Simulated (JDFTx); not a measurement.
# LiBr under changes of volume

One of the cells (20.812 Å³/atom); the others are scaled copies at fixed shape and fractional positions:

```xyz
2
Lattice="0.0000 2.7506 2.7506 2.7506 0.0000 2.7506 2.7506 2.7506 0.0000" Properties=species:S:1:pos:R:3 pbc="T T T"
Br    2.7506    2.7506    2.7506
Li    0.0000    0.0000    0.0000
```

| Property | Result |
| --- | --- |
| Program | JDFTx 1.7.0 (patched build) |
| Functional | PBE |
| Potentials or basis | PseudoDojo-SR-PBE-0.5-standard |
| Cutoff | 1007 eV |
| Density cutoff | 4027 eV |
| k mesh | 8 × 8 × 8 |
| Occupations | fermi-dirac, width 0.05 eV |
| Spin | no spin polarisation |

```tsv
volume (Å³/atom)	energy over the lowest point (meV/atom)	pressure (GPa)	gap on the mesh (eV)
19.563	7.87	2.0	5.22
19.979	3.61	1.3	5.12
20.395	1.04	0.7	5.03
20.812	0.00	0.1	4.94
21.228	0.33	-0.4	4.85
21.644	1.88	-0.8	4.77
22.060	?	?	?
```

What does the run at 22.060 Å³/atom give?

Energy over the lowest point 4.53 meV/atom; pressure -1.2 GPa; gap on the mesh 4.70 eV.

Worked out: A Birch-Murnaghan fit of order 3 (a polynomial in V^(-2/3)) to the other rows has its minimum at 20.91 Å³/atom with B0 = V·E''(V) = 26 GPa and B' = 4.5. It gives 4.53 meV/atom at 22.060 Å³/atom, against the run's 4.53, and -dE/dV = -1.2 GPa, against -1.2. A straight line through the other rows of the gap, of slope -4.45 eV per unit of ln V (its deformation potential), extrapolates to 4.68 eV, against the run's 4.70.

Energies are extrapolated to zero smearing.

Caveats: the empty levels aren't tightly converged.

Spin-orbit coupling on Br is left out.

Run times: 7 timed runs behind this (PBE equation of state; inputs of 2 atoms) took 26 to 51 s of wall time each (median 50 s), on one thread of Arm Neoverse V1. Launch command: `jdftx -c 1 -i LiBr.in -o LiBr.out`. The hosts were shared with other jobs.
